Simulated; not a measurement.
Crystal: YTe.

```
CELL_PARAMETERS angstrom
0.00000 3.04000 3.04000
3.04000 0.00000 3.04000
3.04000 3.04000 0.00000
ATOMIC_POSITIONS crystal
Te 0.00000 0.00000 0.00000
Y 0.50000 0.50000 0.50000
```

* Program: an electronic-structure code
* Task: relaxation of cell and atoms
* Functional: PBEsol
* Dispersion: D4
* Potentials or basis: built-in PAW
* Cutoff: 420 eV (not typed: the program's choice for these potentials)
* k mesh: 8 × 8 × 8
* Occupations: fermi-dirac, width 0.05 eV
* Spin: no spin polarisation

At the start: volume 28.09 Å³/atom.

Q: How do energy, volume and symmetry change on relaxing?

A: It ends after 4 steps and the volume is 27.59 Å³/atom (-1.8 %); space group Fm-3m (No. 225, to 0.05 Å).

Step by step:
```tsv
step	energy change (eV)	largest force (eV/Å)	volume (Å³)
1	0.0000	0.0000	56.19
2	-0.0005	0.0000	54.19
3	-0.0043	0.0000	55.18
4	-0.0042	0.0000	55.18
```

Final structure:
```
Te Y
1.0
     0.00000    3.02175    3.02175
     3.02175    0.00000    3.02175
     3.02175    3.02175    0.00000
Te Y
1 1
Cartesian
  0.0000 0.0000 0.0000
  3.0218 3.0218 3.0218
```

Caveat: the plane-wave basis is chosen anew once the cell has moved, so the energies of steps on either side of that aren't comparable; pairwise dispersion overbinds metals, which lowers pressure and volume; the PAW data sets come from PBE, with cores solved anew for the run's functional, which leaves a small shift of forces and pressure.

The PBEsol+D4 cell relaxation behind this (2 atoms in its input) took 7.7 s of wall time on 2 threads of Arm Neoverse N1, with a peak memory of 0.35 GiB. Launch command: `dft run input.yaml --threads 2 --pin off --max-ram 5632MiB --backend cpu --events-out ev --progress --plain --runs-dir out`. The host was shared, and the program was a development build.
